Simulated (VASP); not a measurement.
# RbCl: G0W0 on PBE

RbCl, Fm-3m (no. 225), 2 atoms in the cell. PBE, GW; PAW potentials Rb_sv_GW, Cl_GW (PBE set).

GW scheme: G0W0; Iterations: 1; Orbital cutoff (eV): 300; Response cutoff (eV): 200; Empty bands, in units of the plane waves under the response cutoff: 1.5; Frequency points: 32.

## Input

INCAR.step1:
```
PREC     = Accurate       # precision mode
ENCUT    = 300            # plane-wave cutoff, eV
ISMEAR   = 0              # smearing method
SIGMA    = 0.05           # smearing width, eV
LASPH    = True           # aspherical terms in the spheres
LREAL    = False          # projectors in reciprocal space
GGA      = PE             # functional
ALGO     = Normal         # electronic algorithm
EDIFF    = 1E-8           # SCF threshold, eV
NELM     = 150            # most SCF steps
LWAVE    = True           # write WAVECAR
LCHARG   = False          # write CHGCAR
KPAR     = 4             
```

INCAR.step2, as INCAR.step1 but for:
```
- ALGO = Normal
- NELM = 150
+ ALGO = Exact
+ NELM = 1
+ ISTART = 1
+ NBANDS = 684
+ LOPTICS = True
```

INCAR.step3, as INCAR.step2 but for:
```
- ALGO = Exact
- NELM = 1
- EDIFF = 1E-8
- LWAVE = True
- LOPTICS = True
+ ALGO = EVGW0
+ NBANDSGW = 12
+ ENCUTGW = 200
+ NOMEGA = 32
+ PRECFOCK = Fast
+ LWAVE = False
+ NELMGW = 1
```

KPOINTS:
```
k-points
0
Gamma
  3 3 3
```

POSCAR:
```
RbCl
1.0
    0.0000000000      3.2740000000      3.2740000000
    3.2740000000      0.0000000000      3.2740000000
    3.2740000000      3.2740000000      0.0000000000
Rb Cl
1 1
Direct
    0.0000000000      0.0000000000      0.0000000000
    0.5000000000      0.5000000000      0.5000000000
```

Commands (each step's output is kept before the next begins):
```
cat potpaw_PBE.64/Rb_sv_GW/POTCAR potpaw_PBE.64/Cl_GW/POTCAR > POTCAR
cp INCAR.step1 INCAR
mpirun -np 4 vasp_std > vasp.out
cp INCAR.step2 INCAR
mpirun -np 4 vasp_std > vasp.out
cp INCAR.step3 INCAR
mpirun -np 4 vasp_std > vasp.out
```

## Result

- Quasiparticle gap on the mesh (eV): 7.86
- Gap of the starting point on the mesh (eV): 5.05
- Quasiparticle gap at the zone centre (eV): 7.86
- Starting gap at the zone centre (eV): 5.05
- Correction of the gap between the band edges on the mesh (eV): 2.81
- Shift of the valence top (eV): -2.23
- Shift of the conduction bottom (eV): 0.58
- Z of the valence top at the zone centre: 0.79

Levels near the gap:

| k point | band | start (eV) | quasiparticle (eV) |
|---|---|---|---|
| 0 0 0 | 5 | -9.15 | -12.35 |
| 0 0 0 | 6 | -1.21 | -3.44 |
| 0 0 0 | 7 | -1.21 | -3.44 |
| 0 0 0 | 8 | -1.21 | -3.44 |
| 0 0 0 | 9 | 3.84 | 4.42 |
| 0 0 0 | 10 | 6.79 | 7.85 |
| 0 0 0 | 11 | 6.79 | 7.85 |
| 0 0 0 | 12 | 6.79 | 7.85 |

Limits: odd meshes miss points of the zone boundary, so the band edges on them can be other ones than on even meshes.

VASP 6.6.1 took 46 s on 4 cores (Intel Xeon 6975P-C (Granite Rapids)), a shared host.
